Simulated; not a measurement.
# RbAu: LAPW beside PAW

Does the method matter for RbAu? The same cell, functional and mesh are run with LAPW, all electrons, PAW on the default files and datasets made for this crystal.

Method: DFT PBE, scalar-relativistic.

## Step 1: The system as given

The structure is cubic, space group Pm-3m (No. 221). Conventional cell: a = 4.098 Å, b = 4.098 Å, c = 4.098 Å, α = 90.00°, β = 90.00°, γ = 90.00°. Around Rb (site symmetry m-3m) lie 8 Au at 3.55 Å. Au (site symmetry m-3m) has 8 Rb at 3.55 Å as nearest neighbours.

Structure file:

```cif
data_structure
_symmetry_space_group_name_H-M 'Pm-3m'
_symmetry_Int_Tables_number 221
_cell_length_a 4.0980
_cell_length_b 4.0980
_cell_length_c 4.0980
_cell_angle_alpha 90.000
_cell_angle_beta 90.000
_cell_angle_gamma 90.000
_cell_volume 68.82
loop_
_atom_site_label
_atom_site_type_symbol
_atom_site_symmetry_multiplicity
_atom_site_Wyckoff_symbol
_atom_site_fract_x
_atom_site_fract_y
_atom_site_fract_z
_atom_site_occupancy
Rb1 Rb 1 b 0.50000 0.50000 0.50000 1
Au1 Au 1 a 0.00000 0.00000 0.00000 1
```

The file gives the conventional cell by its symmetry; the runs use the cell typed in the input.

The structure is an experimental refinement, used without relaxation.

Atoms are numbered in the order of the input: Rb1, Au2.

## Step 2: LAPW, all electrons

Input file input.yaml:

```yaml
crystal:
  lattice:
    - [4.098, 0.0, 0.0]
    - [0.0, 4.098, 0.0]
    - [0.0, 0.0, 4.098]
  atoms:
    - { symbol: Rb, position: [0.5, 0.5, 0.5] }
    - { symbol: Au, position: [0.0, 0.0, 0.0] }
kpoints:
  mp_grid: { grid: [9, 9, 9] }
  band_path:
    path:
      - [0.0, 0.0, 0.0]
      - [0.0, 0.5, 0.0]
      - [0.5, 0.5, 0.0]
      - [0.0, 0.0, 0.0]
      - [0.5, 0.5, 0.5]
      - [0.0, 0.5, 0.0]
      - [0.5, 0.5, 0.5]
      - [0.5, 0.5, 0.0]
    npoints: 8
scf:
  occupations: { method: fermi_dirac, width: 0.05 }
hamiltonian:
  xc: pbe
  pseudopotentials: { kind: all_electron, lapw: { basis_error: 0.00025 } }
output:
  forces: true
  stress: true
  eigenvalues: true
  populations: true
  dos: { projected: true, de: 0.2, e_range: [-14, 8] }
```

What it wrote, shortened:

```text
Rb: projections on atomic orbitals take those of the free atom 1s2 2s2 2p6 3s2 3p6 3d10 4s2 4p6 5s1, of charge +0.00 (hamiltonian.pseudopotentials.projection_atoms)
Au: projections on atomic orbitals take those of the free atom 1s2 2s2 2p6 3s2 3p6 3d10 4s2 4p6 4d10 4f14 5s2 5p6 5d10 6s1, of charge +0.00 (hamiltonian.pseudopotentials.projection_atoms)
LAPW: plane waves up to 6.333 Å⁻¹, error target 2.5e-4 eV per atom; small_component_spin mean_spin; Rb in spheres of 1.661 Å, 25 of its electrons in bands, Dirac shells []; Au in spheres of 1.888 Å, 33 of its electrons in bands, Dirac shells []
[...]
Pseudopotentials: kind: all_electron
Pseudopotential: Rb, LAPW, valence charge 25, Koelling and Harmon's equation, gaussian nucleus
Pseudopotential: Au, LAPW, valence charge 33, Koelling and Harmon's equation, gaussian nucleus
Functional definition: PBE
[...]
Crystal: 2 atoms, lattice volume = 68.820 Å³
Basis set: ecut = 152.78900267443538 eV, 305 PW (Γ), exchange–correlation at level 2
Bands: 35, of which v1, the nominal top of the filled ones, is band 29 counted from 1 (28 counted from 0)
Symmetry: 48 space group operations
Space group: Pm-3m (ITA 221), of the structure as read, at distance tolerance 4.1e-5 Å
k-points: 35 of 729
[...]
SCF iter   1: F=—  HF=-598348.096025 eV  |F-HF|=—  |Δ(HF+E_count)|=         —  Δρ=6.43e-3  dr2=8.80e-2  ethr=1.52e-4  ⟨swp⟩=3.0  Hψ=7383  notcnv=0
[...]
the basis was enlarged: its passes take 151.1 KiB over the memory plan, 1 of 1 planned eigensolver slots
[...]
SCF iter   9: F=-598348.029389 eV  HF=-598348.029389 eV  |F-HF|=1.92e-8  |Δ(HF+E_count)|=   1.41e-7  Δρ=3.41e-6  dr2=1.27e-8  ethr=1.51e-10  ⟨swp⟩=3.0  Hψ=3996  notcnv=0
[...]
NSCF: frozen V_eff on 57 k-points
SCF converged after 9 iterations
Free energy (F): -598348.029389 eV
[...]
E sigma→0 (E₀):  -598348.029386 eV
Entropy (-TS):   -0.000006 eV (-0.003 meV/atom)
Fermi energy:    9.284663 eV
[...]
--- Forces (eV/Å), atoms counted from 1 ---
  atom   1  Rb    -0.00000000     0.00000000    -0.00000000
  atom   2  Au     0.00000000    -0.00000000     0.00000000
[...]
--- Stress (GPa, compression-positive) ---
        1.002127       0.000000       0.000000
        0.000000       1.002127       0.000000
        0.000000       0.000000       1.002127
  P = ⅓ Tr σ = 1.0021 GPa (10.021 kbar)
--- Band table (eV; the first three rows and the last of 35) ---
[...]
--- Löwdin populations: 2 sites ---
  site symbol       q [e]
     0     Rb     36.3615
     1     Au     79.5677
  spilling = 0.000611 (of n_electrons = 116.000000)
```

Run time: 19 s. Hardware: 1 thread, shared host.

Result: pressure 1.00 GPa; gap 0.23 eV, indirect from R to X.

Levels at the path's labelled points, in eV from the valence-band top:

```
point  band 26  band 27  band 28  band 29  band 30  band 31  band 32
    Γ    -3.06    -2.56    -2.56    -2.56     4.67     4.67     6.32
    X    -2.62    -2.62    -2.52    -1.58     0.23     4.64     4.88
    M    -2.74    -2.74    -2.31    -1.33     2.59     2.59     4.63
    Γ    -3.06    -2.56    -2.56    -2.56     4.67     4.67     6.32
    R    -2.73    -2.30    -2.30     0.00     1.63     1.63     1.63
    X    -2.62    -2.62    -2.52    -1.58     0.23     4.64     4.88
    R    -2.73    -2.30    -2.30     0.00     1.63     1.63     1.63
    M    -2.74    -2.74    -2.31    -1.33     2.59     2.59     4.63
```

States per cell, counted by energy window (eV from the valence-band top, on a grid of 0.20 eV):

```
from  to  total  Au 5d  Au 6s  Rb 5s
 -10  -9   0.00   0.00   0.00   0.00
  -9  -8   0.00   0.00   0.00   0.00
  -8  -7   0.00   0.00   0.00   0.00
  -7  -6   0.00   0.00   0.00   0.00
  -6  -5   0.00   0.00   0.00   0.00
  -5  -4   0.00   0.00   0.00   0.00
  -4  -3   0.30   0.08   0.11   0.10
  -3  -2  10.31   9.60   0.47   0.16
  -2  -1   1.30   0.24   0.94   0.07
  -1   0   0.10   0.00   0.09   0.00
   0   1   0.09   0.00   0.01   0.07
   1   2   0.73   0.01   0.05   0.44
   2   3   1.56   0.01   0.09   0.44
   3   4   1.13   0.01   0.04   0.06
   4   5   1.28   0.01   0.04   0.11
```

## Step 3: PAW on the default files

Changes to input.yaml since step 2:

```diff
@@ -25,3 +25,3 @@
   xc: pbe
-  pseudopotentials: { kind: all_electron, lapw: { basis_error: 0.00025 } }
+  pseudopotentials: { kind: paw }
 output:
@@ -30,3 +30,5 @@
   eigenvalues: true
+  efg: { contact_densities: true }
   populations: true
+  bader: true
   dos: { projected: true, de: 0.2, e_range: [-14, 8] }
```

What it wrote:

```text
Rb, Au: output.efg is read without spin–orbit coupling, which moves field gradients at and beside such atoms by some per cent and up to a factor of two; PAW files take it under magnetization.noncollinear and magnetization.spin_orbit
Engine: dft
Pseudopotentials: kind: paw
Pseudopotential: Rb, paw, valence charge 9, recommended cutoff 420 eV (normal)
Pseudopotential: Au, paw, valence charge 19, recommended cutoff 420 eV (normal)
[... 1 set-up line as earlier in the session ...]
  parameter kappa = 0.804
  parameter beta = 0.06672455060314922
  exchange = pbe_x(kappa = kappa, mu = beta*pi^2/3)
  correlation = pbe_c(beta = beta)
Crystal: 2 atoms, lattice volume = 68.820 Å³
Basis set: ecut = 420 eV, 1357 PW (Γ), exchange–correlation on 60×60×60 points (8 copies of the dense FFT grid, shifted against one another)
Bands: 18, of which v1, the nominal top of the filled ones, is band 14 counted from 1 (13 counted from 0)
[... 2 set-up lines as earlier in the session ...]
k-points: 35 of 729
Non-local potential: Rb, projectors of the file, l = 0: 3, l = 1: 2, l = 2: 2
Non-local potential: Au, projectors of the file, l = 0: 3, l = 1: 2, l = 2: 2, l = 3: 1
PAW form: soft (Blöchl's): semilocal exchange-correlation on the pseudo side does not see the compensation charge
PAW one-centre angular grid: Rb, 110 points (default); XC on 64 Gauss nodes
PAW one-centre angular grid: Au, 590 points (default); XC on 64 Gauss nodes
Initial density: superposition of atomic densities (neutral atoms: chi_scale 0, normalization atom), corrected by the library's trained network
Initial wavefunctions: pseudopotential atomic-orbital guess
Functional: x = pbe(κ = 0.804, μ = 0.2195149727645171), c = pbe(β = 0.06672455060314922)
SCF iter   1: F=—  HF=-16417.203619 eV  |F-HF|=—  |Δ(HF+E_count)|=         —  Δρ=1.04e-3  dr2=1.32e-3  ethr=1.77e-3  ⟨swp⟩=5.9  Hψ=3271  notcnv=0
preconditioner: auto → Resta (q_TF=auto, 2.349 Å⁻¹)  ε∞=5.0  [insulator: Δε(μ)=0.822 eV  Ē_g=9.510 eV  σ=0.050 eV  W_gap=1.00  n_scr=18 (ndim 8)  ℏωp=19.0 eV  f_vac=0.019  D(μ)=0.00/eV (n_scr^D=0)  ε∞_Penn≈5.0]
SCF iter   2: F=—  HF=-16417.205196 eV  |F-HF|=—  |Δ(HF+E_count)|=   1.58e-3  Δρ=3.56e-4  dr2=4.75e-5  ethr=4.70e-6  ⟨swp⟩=3.1  Hψ=1590  notcnv=0
SCF iter   3: F=—  HF=-16417.205279 eV  |F-HF|=—  |Δ(HF+E_count)|=   8.27e-5  Δρ=1.72e-4  dr2=1.62e-5  ethr=1.70e-7  ⟨swp⟩=2.6  Hψ=1032  notcnv=0
SCF iter   4: F=—  HF=-16417.205327 eV  |F-HF|=—  |Δ(HF+E_count)|=   4.83e-5  Δρ=6.21e-5  dr2=3.26e-6  ethr=5.77e-8  ⟨swp⟩=2.1  Hψ=932  notcnv=0
SCF iter   5: F=—  HF=-16417.205332 eV  |F-HF|=—  |Δ(HF+E_count)|=   5.13e-6  Δρ=1.06e-5  dr2=1.81e-7  ethr=1.16e-8  ⟨swp⟩=2.0  Hψ=918  notcnv=0
SCF iter   6: F=-16417.205332 eV  HF=-16417.205332 eV  |F-HF|=5.60e-10  |Δ(HF+E_count)|=   4.69e-8  Δρ=1.38e-6  dr2=1.39e-9  ethr=3.57e-10  ⟨swp⟩=6.7  Hψ=2967  notcnv=0
SCF 1 converged in 6 iterations: F = -16417.205332 eV  dr2 = 1.39e-9
NSCF: frozen V_eff on 57 k-points
SCF converged after 6 iterations
Free energy (F): -16417.205332 eV
Harris-Foulkes:  -16417.205332 eV  (|F-HF|=5.60e-10)
Internal energy: -16417.205327 eV  (E = F + TS)
E sigma→0 (E₀):  -16417.205329 eV
Entropy (-TS):   -0.000006 eV (-0.003 meV/atom)
Fermi energy:    7.367094 eV
--- Per-component energies (eV) ---
  E_band       = -488.242975
  E_kinetic    = 801.557541
  E_local      = -3467.981234  (includes V_loc(G=0)·N_el)
  E_nonlocal   = 246.348227
  E_hartree    = 1372.710667
  E_xc         = -359.145826
  E_vxc        = -412.534795  (∫ρ·V_xc dr)
  E_paw        = -12325.524891  (= ΣΔE_a)
  E_vpaw       = -401.057195  (= ΣTr[D̂ρ^β])
  E_aug_tail   = 0.001423  (compensation charges beyond the density's cutoff)
  E_ewald      = -2685.171234
  E_smearing   = -0.000006  (= −TS)
  E_closure    = -0.000000  (closes the sum)
  Σ components = -16417.205332   (vs F -16417.205332, Δ=0.00e0)
--- Forces (eV/Å), atoms counted from 1 ---
  atom   1  Rb     0.00000000    -0.00000000     0.00000000
  atom   2  Au    -0.00000000     0.00000000    -0.00000000
  max |Σ_I F_I| component: 1.29e-29 eV/Å
--- Stress (GPa, compression-positive) ---
        1.004285       0.000000       0.000000
        0.000000       1.004285       0.000000
        0.000000       0.000000       1.004285
  P = ⅓ Tr σ = 1.0043 GPa (10.043 kbar)
--- PAW observables at the nuclei: V_zz in 10²¹ V/m², potentials from the cell's mean, atoms counted from 1 ---
  atom   1  Rb V_zz =    -0.000000   η = 0.0000   by run symmetry: forbidden
            electrostatic potential = -5307.165870 V   contact ρ = 361973.629366 e/Å³
  atom   2  Au V_zz =    -0.000000   η = 0.0000   by run symmetry: forbidden
            electrostatic potential = -16448.491404 V   contact ρ = 13079037.799002 e/Å³
--- Band table (eV; the first three rows and the last of 35) ---
  k-point 0: bands = ["-96.7195", "-48.1745", "-48.1745", "-48.1745", "-19.7384", "-3.7161", "-3.7161", "-3.7161", "3.3869", "4.2650", "4.2650", "4.7660", "4.7660", "4.7660", "11.9989", "11.9989", "13.6520", "13.6520"]
  k-point 1: bands = ["-96.7195", "-48.1746", "-48.1745", "-48.1745", "-19.7358", "-3.7706", "-3.7129", "-3.7129", "3.5384", "4.2765", "4.3157", "4.7582", "4.7582", "4.7702", "11.5673", "11.9951", "13.4058", "13.4058"]
  k-point 2: bands = ["-96.7195", "-48.1748", "-48.1744", "-48.1744", "-19.7292", "-3.9037", "-3.7049", "-3.7049", "3.9415", "4.3060", "4.4754", "4.7388", "4.7388", "4.7808", "10.3093", "11.9848", "12.9176", "12.9176"]
  k-point 34: bands = ["-96.7195", "-48.1752", "-48.1752", "-48.1752", "-19.6774", "-3.9918", "-3.9916", "-3.9916", "4.5701", "4.5965", "4.5965", "4.9967", "4.9967", "6.9571", "9.0642", "9.0642", "9.4918", "15.0641"]
--- Löwdin populations: 2 sites ---
  site symbol       q [e]
     0     Rb      8.3871
     1     Au     19.5415
  spilling = 0.002553 (of n_electrons = 28.000000)
--- Bader charges: 2 sites ---
  site symbol  charge [e]  shift [e]
     0     Rb      0.7562     0.0000
     1     Au     -0.7562     0.0000
  estimated error of the sums over rays = 6.2e-5 e
```

It took 13 s on 1 thread, shared host.

This run gives: pressure 1.00 GPa; gap 0.23 eV, indirect from R to X.

```
atom  Bader charge (e)  basin volume (Å³)
 Rb1             +0.76              27.17
 Au2             -0.76              41.65
```

## Step 4: Datasets made for this crystal

Changes to input.yaml since step 3:

```diff
@@ -25,3 +25,3 @@
   xc: pbe
-  pseudopotentials: { kind: paw }
+  pseudopotentials: { kind: all_electron, datasets: crystal }
 output:
@@ -31,4 +31 @@
   efg: { contact_densities: true }
-  populations: true
-  bader: true
-  dos: { projected: true, de: 0.2, e_range: [-14, 8] }
```

What it wrote, shortened:

```text
[...]
Rb, Au: output.efg is read without spin–orbit coupling, which moves field gradients at and beside such atoms by some per cent and up to a factor of two; PAW files take it under magnetization.noncollinear and magnetization.spin_orbit
[...]
[... 1 set-up line as earlier in the session ...]
Pseudopotential: Rb, paw, valence charge 9, recommended cutoff 240 eV (normal), Koelling and Harmon's equation, gaussian nucleus
Pseudopotential: Au, paw, valence charge 19, recommended cutoff 240 eV (normal), Koelling and Harmon's equation, gaussian nucleus
[... 1 set-up line as earlier in the session ...]
[...]
Crystal: 2 atoms, lattice volume = 68.820 Å³
Basis set: ecut = 240 eV, 587 PW (Γ), exchange–correlation on 48×48×48 points (8 copies of the dense FFT grid, shifted against one another)
Bands: 14, of which v1, the nominal top of the filled ones, is band 10 counted from 1 (9 counted from 0)
[... 1 set-up line as earlier in the session ...]
[...]
  atom   1  Rb     0.00000000    -0.00000000    -0.00000000
  atom   2  Au    -0.00000000    -0.00000000    -0.00000000
[...]
--- Stress (GPa, compression-positive) ---
        1.002401      -0.000000       0.000000
       -0.000000       1.002401       0.000000
        0.000000       0.000000       1.002401
  P = ⅓ Tr σ = 1.0024 GPa (10.024 kbar)
  It holds what live shells' own plane waves past their cutoff add
--- PAW observables at the nuclei: V_zz in 10²¹ V/m², potentials from the cell's mean, atoms counted from 1 ---
  atom   1  Rb V_zz =    -0.000000   η = 0.0000   by run symmetry: forbidden
            electrostatic potential = -5307.150451 V   contact ρ = 362045.998362 e/Å³
  atom   2  Au V_zz =    -0.000000   η = 0.0000   by run symmetry: forbidden
            electrostatic potential = -16448.520222 V   contact ρ = 13071240.946927 e/Å³
--- Band table (eV; the first three rows and the last of 35) ---
  k-point 0: bands = ["-17.8205", "-1.7980", "-1.7980", "-1.7980", "5.3045", "6.1835", "6.1835", "6.6846", "6.6846", "6.6846", "13.9172", "13.9172"]
[...]
```

It took 13 s on 1 thread, shared host.

This run gives: pressure 1.00 GPa; gap 0.23 eV, indirect from R to X.

```
atom  contact density (e/Å³)
 Rb1                  362046
 Au2            1.307124e+07
```

## Step 5: Side by side

Highest filled and lowest empty level at the labelled points (eV from each run's valence-band top):

```
point  LAPW top  LAPW bottom  PAW top  PAW bottom  crystal datasets top  crystal datasets bottom
    Γ     -2.56         4.67    -2.56        4.67                 -2.56                     4.67
    X     -1.58         0.23    -1.59        0.23                 -1.58                     0.23
    M     -1.33         2.59    -1.33        2.58                 -1.33                     2.58
    Γ     -2.56         4.67    -2.56        4.67                 -2.56                     4.67
    R      0.00         1.63     0.00        1.63                  0.00                     1.63
    X     -1.58         0.23    -1.59        0.23                 -1.58                     0.23
    R      0.00         1.63     0.00        1.63                  0.00                     1.63
    M     -1.33         2.59    -1.33        2.58                 -1.33                     2.58
```

| method | pressure (GPa) | gap (eV) | SCF cycles, all passes |
| --- | --- | --- | --- |
| LAPW | 1.00 | 0.23 | 9 |
| PAW | 1.00 | 0.23 | 6 |
| crystal datasets | 1.00 | 0.23 | 9 |

## Step 6: What came out

```
           quantity                                           value
           pressure  LAPW 1.00, PAW 1.00, crystal datasets 1.00 GPa
         gap (LAPW)                   0.23 eV, indirect from R to X
Bader charges (PAW)                          Rb1 +0.76, Au2 -0.76 e
```

In words: The pressure of 1.0 GPa pushes the cell to expand, with the atoms held in place. A gap opens: 0.23 eV, indirect from R to X. Spin-orbit coupling is left out, though the cell holds Au; it can shift such gaps by tenths of an eV. The top eV of the valence band is mostly Au 6s (96 % of the projected weight). The projection holds only the free atom's occupied shells (Rb 5s, Au 6s, Au 5d in this range). PAW lies less than 0.01 GPa from LAPW in pressure and less than 0.01 eV in the gap.
